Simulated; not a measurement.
SiC at several levels of theory

One geometry, relaxed with PBE, and single points on it; plane waves with PAW potentials, scalar-relativistic unless the row names spin-orbit coupling. No spin polarisation. Meshes are on the primitive cell of 4 atoms. Gaps are the least over mesh and band path; pressure is positive in compression. Smearing is Gaussian, 0.02 eV.

```cif
data_structure
_symmetry_space_group_name_H-M 'P6_3mc'
_symmetry_Int_Tables_number 186
_cell_length_a 3.0918
_cell_length_b 3.0918
_cell_length_c 5.0740
_cell_angle_alpha 90.000
_cell_angle_beta 90.000
_cell_angle_gamma 120.000
_cell_volume 42.00
loop_
_atom_site_label
_atom_site_type_symbol
_atom_site_symmetry_multiplicity
_atom_site_Wyckoff_symbol
_atom_site_fract_x
_atom_site_fract_y
_atom_site_fract_z
_atom_site_occupancy
Si1 Si 2 b 0.33333 0.66667 0.00456 1
C1 C 2 b 0.33333 0.66667 0.38044 1
```

```
level cutoff (eV) k mesh gap (eV) pressure (GPa) rough cost with bands (core-min)
  PBE          420  12×12×6      2.31             0.0                               1.3
```

Question: What do r2SCAN, PBEsol give on the same cell?

Answer:
```tsv
level	cutoff (eV)	k mesh	gap (eV)	pressure (GPa)	rough cost with bands (core-min)
r2SCAN	500	12×12×6	2.68	-3.5	1.3
PBEsol	420	12×12×6	2.15	-3.3	1.4
```

Hardware used for the timed runs behind this: one thread of Intel Xeon at 2.7 GHz. The hosts were shared, and the program was a development build.
